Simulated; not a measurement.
Input and command of a calculation (plane waves; scalar-relativistic PAW potentials unless the input names others):

```yaml
crystal:
  lattice:
    - [2.6731250786, 0.0, 0.0]
    - [-1.3365625393, 2.3149942255, 0.0]
    - [0.0, 0.0, 4.387935522]
  atoms:
    - { symbol: Si, position: [0.3333333333, 0.6666666667, 0.25] }
    - { symbol: Si, position: [0.6666666667, 0.3333333333, 0.75] }
basis:
  ecutwfc: 420
kpoints:
  mp_grid: { grid: [30, 30, 16] }
hamiltonian:
  xc: pbe
  dispersion: d3bj
  pseudopotentials: { kind: nc }
scf:
  occupations: { method: gaussian, width: 0.15 }
  max_iter: 75
output:
  forces: true
  eigenvalues: true
  stress: true
magnetization:
  spin_polarized: true
  spin_orbit: true
```

```bash
dft run input.yaml --threads 1 --pin off --max-ram 2560MiB --backend cpu --events-out ev --progress --plain --runs-dir out
```

**Question.** What will the program do with this input?

**Answer.** The program refuses it, because of spin-orbit coupling on scalar files and without noncollinear: true (magnetization: not typed → {"spin_polarized": true, "spin_orbit": true}; hamiltonian.pseudopotentials: not typed → {"kind": "nc"}). Without those keys it is accepted.

Abridged log:
```
Error: 2 input errors — fix all and re-run
  1. inconsistent input (magnetization.spin_orbit, magnetization.noncollinear): true requires noncollinear: true — spin–orbit coupling acts on 2-spinor wavefunctions; set both flags
  2. inconsistent input (magnetization.spin_orbit, hamiltonian.pseudopotentials.kind): true requires a fully-relativistic hamiltonian.pseudopotentials.kind (nc_fr or paw_fr), or kind: all_electron without datasets and paw, which then solves Dirac's equation on LAPW. paw_fr resolves this project's PAW files (source: dft) by j as it reads them
```